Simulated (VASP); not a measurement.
A run of VASP 6.6.1 is set up as follows.

The input INCAR:

```
SYSTEM = ZrO2
ALGO     = Fast           ! electronic algorithm
EDIFF    = 1E-7           ! SCF threshold, eV
EDIFFG   = -0.01          ! ionic threshold
ENCUT    = 680            ! plane-wave cutoff, eV
GGA      = PE             ! functional
IBRION   = 2              ! ionic algorithm
ISIF     = 3              ! what is computed and relaxed
ISMEAR   = -1             ! smearing method
LASPH    = .True.         ! aspherical terms in the spheres
LCHARG   = .False.        ! write CHGCAR
LREAL    = .False.        ! projectors in reciprocal space
LWAVE    = .False.        ! write WAVECAR
NELM     = 60             ! most SCF steps
NSW      = 60             ! ionic steps
PREC     = Accurate       ! precision mode
SIGMA    = 0.05           ! smearing width, eV
```

KPOINTS

```
k-points
0
Gamma
  7 7 5
  0 0 0
```

POSCAR

```
ZrO2
1.0
    3.5961000000      0.0000000000      0.0000000000
    0.0000000000      3.5961000000      0.0000000000
    0.0000000000      0.0000000000      5.1770000000
Zr O
2 4
Direct
    0.5000000000      0.5000000000      0.5000000000
    0.0000000000      0.0000000000      0.0000000000
    0.5000000000      0.0000000000      0.7970000000
    0.5000000000      0.0000000000      0.2970000000
    0.0000000000      0.5000000000      0.7030000000
    0.0000000000      0.5000000000      0.2030000000
```

Potentials or basis: VASP PAW PBE potentials, release 64 (Zr_sv_GW, O_GW).

The run is started by

```bash
$ cat potpaw_PBE.64/Zr_sv_GW/POTCAR potpaw_PBE.64/O_GW/POTCAR > POTCAR
$ mpirun -np 1 vasp_std > vasp.out
```

(1) Estimate the relaxed cell.

(2) What does it give for the space group after relaxing (to 0.05 Å)?

## Answers

(1) a = 3.620 Å, b = 3.620 Å, c = 5.275 Å, α = 90.00°, β = 90.00°, γ = 90.00°.

(2) P4_2/nmc (No. 137).

Time and hardware: the PBE cell relaxation behind this (6 atoms in its input) took 11 min (wall time) on one MPI rank of Intel Xeon 6975P-C (Granite Rapids). The host was shared, so the time is rough.
